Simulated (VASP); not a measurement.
Set up this calculation in VASP 6.6.1, as the native input.

| Item | Value |
| --- | --- |
| Task | single point |
| Functional | PBEsol |
| Potentials or basis | VASP PAW PBE potentials, release 64 (Sn_d, S) |
| Cutoff | 520 eV |
| k mesh | 6 × 6 × 6 |
| Occupations | gaussian, width 0.02 eV |
| Spin | no spin polarisation |
| Dipole correction | no |
| Further INCAR settings | ALGO = Fast; EDIFF = 1e-07; NBANDS = 35 |

The structure of SnS2 lies in POSCAR:

```
SnS2
1.0
   -2.8977496292      2.8977496292      4.9635888850
    2.8977496292     -2.8977496292      4.9635888850
    2.8977496292      2.8977496292     -4.9635888850
Sn S
2 4
Direct
    0.7500000000      0.2500000000      0.5000000000
    0.0000000000      0.0000000000      0.0000000000
    0.8750000000      0.8703728672      0.4953728672
    0.1296271328      0.6250000000      1.0046271328
    0.3750000000      0.3796271328      0.5046271328
    0.6203728672      0.1250000000     -0.0046271328
```

Measurements of this composition are mostly on another form, of space group No. 164.

The cell isn't the ideal one: relaxed again under DFT PBEsol, scalar-relativistic, plane waves, PAW.

The input as run:

INCAR

```
SYSTEM = SnS2
PREC     = Accurate       ! precision mode
ENCUT    = 520            ! plane-wave cutoff, eV
EDIFF    = 1E-7           ! SCF threshold, eV
ISMEAR   = 0              ! smearing method
SIGMA    = 0.02           ! smearing width, eV
LREAL    = .False.        ! projectors in reciprocal space
LASPH    = .True.         ! aspherical terms in the spheres
NELM     = 100            ! most SCF steps
ALGO     = Fast           ! electronic algorithm
ISIF     = 2              ! what is computed and relaxed
LWAVE    = .False.        ! write WAVECAR
LCHARG   = .False.        ! write CHGCAR
GGA      = PS             ! functional
NBANDS   = 35             ! bands
```

KPOINTS

```
regular mesh
0
Gamma
  6 6 6
  0 0 0
```

Potentials or basis: VASP PAW PBE potentials, release 64 (Sn_d, S).

Launch:

```console
$ cat potpaw_PBE.64/Sn_d/POTCAR potpaw_PBE.64/S/POTCAR > POTCAR
$ mpirun -np 1 vasp_std > vasp.out
```

It gave:

```yaml
Pressure: -0.1 GPa
Largest_force: 0.015 eV/Å
Band_gap_on_the_k_mesh: 1.78 eV, direct
```

Caveat: the PAW data sets were made with another functional, which shifts forces and pressure a little; spin-orbit coupling is left out, which moves the levels of the heavy elements.

It took 110 s on 1 thread of Intel(R) Xeon(R) 6975P-C (Granite Rapids) (shared host), peak memory 0.39 GiB.
